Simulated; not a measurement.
Set up this calculation, as the native input.

| Item | Value |
| --- | --- |
| Task | relaxation of cell and atoms |
| Functional | PBE |
| Potentials or basis | built-in PAW |
| Cutoff | 420 eV (not typed: the program's choice for these potentials) |
| k mesh | 7 × 7 × 5 |
| Occupations | fermi-dirac, width 0.05 eV |
| Spin | no spin polarisation |

Crystal: BaH2.

```
CELL_PARAMETERS angstrom
4.46203 0.00000 0.00000
-2.23101 3.86423 0.00000
0.00000 0.00000 6.05529
ATOMIC_POSITIONS crystal
Ba 0.33333 0.66667 0.25000
Ba 0.66667 0.33333 0.75000
H 0.00000 0.00000 0.00000
H 0.00000 0.00000 0.50000
H 0.66667 0.33333 0.25000
H 0.33333 0.66667 0.75000
```

The cell comes from a database or a generator and needn't be the stable form of this composition.

The input as run:

input.yaml

```yaml
crystal:
  lattice:
    - [4.4620250523, 0.0, 0.0]
    - [-2.2310125262, 3.8642270477, 0.0]
    - [0.0, 0.0, 6.05529259]
  atoms:
    - { symbol: Ba, position: [0.3333333333, 0.6666666667, 0.25] }
    - { symbol: Ba, position: [0.6666666667, 0.3333333333, 0.75] }
    - { symbol: H, position: [0.0, 0.0, 0.0] }
    - { symbol: H, position: [0.0, 0.0, 0.5] }
    - { symbol: H, position: [0.6666666667, 0.3333333333, 0.25] }
    - { symbol: H, position: [0.3333333333, 0.6666666667, 0.75] }
hamiltonian:
  xc: pbe
  pseudopotentials: { kind: paw }
kpoints:
  mp_grid: { grid: [7, 7, 5] }
scf:
  occupations: { method: fermi_dirac, width: 0.05 }
output:
  forces: true
  stress: true
  eigenvalues: true
relax:
  f_tol: 0.01
  max_steps: 40
  cell: { stress_tol: 0.05 }
```

Potentials or basis: built-in PAW.

The run is started by

```console
$ dft run input.yaml --threads 2 --pin off --max-ram 5632MiB --backend cpu --events-out ev --progress --plain --runs-dir out
```

Results of the run:

```yaml
Relaxed_volume: 17.12 Å³/atom
Relaxed_cell: a = 4.437 Å, b = 4.437 Å, c = 6.025 Å, α = 90.00°, β = 90.00°, γ = 120.00°
Space_group_after_relaxing_to_0.05_Å: P6_3/mmc (No. 194)
Energy_gained_by_relaxing: 0.5 meV/atom
Ionic_steps: 6
Pressure_after_relaxing: 0.0 GPa
Band_gap_on_the_k_mesh: 2.00 eV, indirect (least direct gap 2.85 eV)
```

Caveat: odd divisions of the mesh miss points on the zone boundary, where band edges often lie, so the gap on the mesh can be too wide; the plane-wave basis is chosen anew once the cell has moved, so the energies of steps on either side of that aren't comparable; spin-orbit coupling is left out, which moves the levels of the heavy elements.

Run time: 9.3 s on 2 threads of Arm Neoverse V2, with other jobs on the host, peak memory 0.37 GiB.
